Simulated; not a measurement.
Field gradients of ZrO2 from run to run

Cell of run 1: a computed structure from the Materials Project (it need not be an observed phase), atoms as given.

```cif
data_ZrO2
_symmetry_space_group_name_H-M 'P2_1/c'
_symmetry_Int_Tables_number 14
_cell_length_a 5.1540
_cell_length_b 5.2281
_cell_length_c 5.3297
_cell_angle_alpha 90.000
_cell_angle_beta 99.437
_cell_angle_gamma 90.000
loop_
_atom_site_label
_atom_site_type_symbol
_atom_site_symmetry_multiplicity
_atom_site_Wyckoff_symbol
_atom_site_fract_x
_atom_site_fract_y
_atom_site_fract_z
Zr Zr 4 e 0.7237 0.9579 0.7904
O5 O 4 e 0.0692 0.1663 0.8438
O7 O 4 e 0.5507 0.2574 0.0214
```

One atom of each set is listed.

Relaxed positions (PBE, cell held):

Zr (0.7234, 0.9573, 0.7904)
O5 (0.0690, 0.1661, 0.8433)
O7 (0.5514, 0.2575, 0.0215)

All runs are DFT with the program (plane waves and PAW, scalar-relativistic unless spin–orbit coupling is named, Γ-centred meshes, Fermi–Dirac smearing where given) in this cell.

Run 1: PBE, gradients read without the response of the cores, atoms as given; 420 eV, 5×5×5 k-points, smearing 0.02 eV.
Run 2: PBE, gradients read without the response of the cores, atoms relaxed; 420 eV, 5×5×5 k-points, smearing 0.02 eV.
Run 3: r2SCAN, gradients read without the response of the cores, at the relaxed atoms; 500 eV, 5×5×5 k-points, smearing 0.02 eV.

Task: What does each run give, and what moves the gradients most?

Result: 

```
run  Zr V_zz (η)  O5 V_zz (η)  O7 V_zz (η)
  1  5.45 (0.06)  1.17 (0.64)  1.14 (0.71)
  2  5.41 (0.08)  1.16 (0.69)  1.13 (0.75)
  3  5.43 (0.07)  1.14 (0.73)  1.17 (0.79)
```

V_zz in 10²¹ V/m². Against run 1, the gradient tensors on these sites move by at most 0.09 in run 2 (Zr), 0.10 in run 3 (O5). Taken one at a time, the functional (r2SCAN with its higher cutoff) moves the tensors on these sites by up to 0.09 (largest principal value of the change, on O7), the positions of the atoms (as given or relaxed) by 0.09 (Zr).

Without spin–orbit coupling (the program notes it for Zr) the gradients can shift by some per cent, and by up to a factor of two, as the program warns.

Time and hardware: 3 timed runs behind this (inputs of 12 atoms) took 13 to 26 s of wall time each, on one thread of Intel Xeon 6975P-C (Granite Rapids). Launch command: `dft run input.yaml --threads 1 --pin off --max-ram 3072MiB --backend cpu --events-out ev --progress --plain --runs-dir out`. The hosts were shared, so the times are rough. The program was a development build.
